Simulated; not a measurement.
**BiF3: frozen-core PAW against all-electron methods**

```
CELL_PARAMETERS angstrom
-0.05785 2.86372 2.86372
2.86372 -0.05785 2.86372
2.86372 2.86372 -0.05785
ATOMIC_POSITIONS crystal
Bi 0.00000 0.00000 0.00000
F 0.50000 0.50000 0.50000
F 0.25000 0.25000 0.25000
F 0.75000 0.75000 0.75000
```

Atom numbers follow the list: Bi1, F2, F3, F4.

Conventional cell: a = 4.132 Å, b = 4.132 Å, c = 9.820 Å, α = 90.00°, β = 90.00°, γ = 120.00°. Around Bi (atom 1) lie 8 F at 2.46 to 2.52 Å. F (atom 2) has 8 F at 2.46 to 2.52 Å as nearest neighbours. F (atom 3) is surrounded by 4 Bi at 2.46 to 2.52 Å and 4 F at 2.46 to 2.52 Å.

The geometry is COD entry 7202529, unchecked; take it as a test cell. The listed cell was then made from it by scaling, straining or moving an atom.

Spin–orbit coupling is left out, though it moves levels of the heavy atoms by tenths of an eV or more.

Methods: DFT, LDA, PAW with the program's default frozen-core files, scalar-relativistic; DFT, LDA, all-electron PAW with datasets made for the crystal, scalar-relativistic; DFT, LDA, all-electron LAPW, scalar-relativistic.

For PAW: a Γ-centred 8×8×8 k mesh, Fermi–Dirac smearing of 0.01 eV, cutoff 420 eV, no spin polarisation; the PAW files were made with PBE, and the program remakes their frozen cores for this functional. The crystal-made all-electron datasets (AE datasets) take a cutoff of 340 eV at this cell. LAPW targets a basis error of 0.5 meV/atom. The runs share mesh, smearing and spin set-up. Plane-wave (PAW) pressures include the program's estimate of the Pulay term.

Stress and pressure are positive in compression.

The change that made this cell: equal xy, yz and zx engineering shear strains of -2 %.

Spin–orbit coupling is left out, which moves gradients at and beside heavy atoms by some per cent and at worst by a factor of two.

```tsv
quantity	PAW	AE datasets	LAPW
pressure (GPa)	-11.07	-11.03	-11.03
stress yz (GPa)	1.54	1.54	1.54
stress xz (GPa)	1.54	1.54	1.54
stress xy (GPa)	1.54	1.54	1.54
force on F3, x (eV/Å)	-0.071	-0.071	-0.071
band gap (eV)	3.861	3.857	3.857
largest principal field gradient Vzz at Bi1 (10²¹ V/m²)	-7.04	?	–
largest principal field gradient Vzz at F2 (10²¹ V/m²)	-0.66	-0.66	–
largest principal field gradient Vzz at F3 (10²¹ V/m²)	0.11	0.11	–
```

Q: Fill in "AE datasets" for the row "largest principal field gradient Vzz at Bi1 (10²¹ V/m²)".

A: -7.13.

Cost: 3 timed runs behind this (inputs of 4 atoms) needed 5.8 to 61 s of wall time each, on one thread of Arm Neoverse V1. Launch command: `dft run input.yaml --threads 1 --pin off --max-ram 4096MiB --backend cpu --events-out ev --progress --plain --runs-dir out`. The hosts were shared with other jobs. The program was a development build.
